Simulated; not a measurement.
Computed with an electronic-structure code, DFT PBE, scalar-relativistic, plane waves, PAW. Settings: cutoff 420 eV, Γ-centred meshes spaced at most about 0.3 Å⁻¹, and about 0.25 Å⁻¹ or finer for metals (2π included), Gaussian smearing. No spin polarisation.

Each guess is relaxed in cell and atoms at zero pressure, on a coarse mesh first where it starts far from rest and then on a converged one. The steps can't lower the symmetry of the start, but it can rise. Energies are static (0 K, no zero-point motion).

Two unrelaxed guesses for YP:

A.

Space group P4/nmm:1 (No. 129). a = 4.747 Å, b = 4.747 Å, c = 6.713 Å, α = 90.00°, β = 90.00°, γ = 90.00°
```
atom  site  symmetry       x       y       z
   Y    2a      -4m2  0.0000  0.0000  0.0000
   P    2c       4mm  0.5000  0.0000  0.7500
```

B.

Space group I4mm (No. 107). a = 3.998 Å, b = 3.998 Å, c = 5.648 Å, α = 90.00°, β = 90.00°, γ = 90.00°
```json
{"atom": "Y", "site": "2a", "symmetry": "4mm", "x": "0.0000", "y": "0.0000", "z": "0.5495"}
{"atom": "P", "site": "2a", "symmetry": "4mm", "x": "0.0000", "y": "0.0000", "z": "0.9505"}
```

Question: Where do they end, and which end is lower?

Answer: B ends lower, by 0.53 eV/atom. A: P4/nmm at 37.8 Å³/atom → P4/nmm at 21.7 Å³/atom; B: I4mm at 22.6 Å³/atom → Fm-3m (rock salt type) at 22.8 Å³/atom. Counting P atoms around Y (those within 1.25 times the shortest such distance or 1.15 times the sum of covalent radii; a plus sign parts nearer from farther groups), the end of A has Y 4+4 and the end of B has Y 6. End of A. Conventional cell: a = 4.965 Å, c = 3.525 Å. Y has 4 P at 2.86 Å, 4 P at 3.26 Å and 6 Y at 3.51–3.52 Å; P is surrounded by 4 Y at 2.86 Å, 4 Y at 3.26 Å and 6 P at 3.52–3.58 Å. End of B. Conventional cell: a = 5.670 Å. Y is surrounded by 6 P at 2.84 Å; around P lie 6 Y at 2.84 Å.

Cells without such a test can be saddle points. Shaken at random and relaxed again, the end of A falls into the end of B, 0.53 eV/atom lower, so it is a saddle point or a shallow minimum.
